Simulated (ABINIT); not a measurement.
Input of an ABINIT 10.8.3 (patched build) run:

run.abi

```
pp_dirpath "./"
pseudos "Ti.upf, O.upf"

acell 5.7277574271 6.1183662737 9.9207668846
rprim
    -1.0000000000     0.0000000000     0.0000000000
     0.0000000000     0.0000000000    -1.0000000000
     0.0000000000    -1.0000000000     0.0000000000
ntypat 2
znucl 22 8
natom 4
typat 1 1 2 2
xcart
    -0.2370872303    -3.2073594295    -5.9997849933
    -2.6267914833    -8.3668686356    -0.1185812804
    -2.4067935900    -5.4380786854    -3.1403692073
    -0.4570851235    -9.4430716415    -2.9779970664
chkprim 0
chksymtnons 0
tolsym 1.0e-6

ecut 35.0

kptopt 1
ngkpt 7 6 4
nshiftk 1
shiftk 0.0 0.0 0.0

ixc 1

nband 22
occopt 3
tsmear 0.00183747

nstep 100
tolvrs 1.0e-10

iomode 3
prtwf 0
prtden 0
prteig 0
prtebands 0
enunit 2
```

Potentials or basis: PseudoDojo NC SR LDA v0.4.1 standard.

Command:

```console
$ abinit run.abi > log 2>&1
```

**Question.** What does it give for the band gap on the k mesh?

**Answer.** 0.19 eV, direct.

**Question.** What does it give for the largest force?

**Answer.** 2.686 eV/Å.

Forces in eV/Å, atoms in the order of the input:
```
Ti  -0.465 -0.896 -0.053
Ti  -0.254  1.307  0.445
O   -0.289  2.064 -0.130
O    1.008 -2.476 -0.263
```

Caveat: an odd mesh through Γ misses points on the zone boundary, where band edges often lie; forces of over 1 eV/Å show positions far from the minimum, so gaps and moduli don't describe the material at rest.

Cost: the LDA-Teter single point behind this (4 atoms in its input) took 5.4 min on one thread of Intel Xeon 6975P-C (Granite Rapids). The host was shared, so the time is rough.
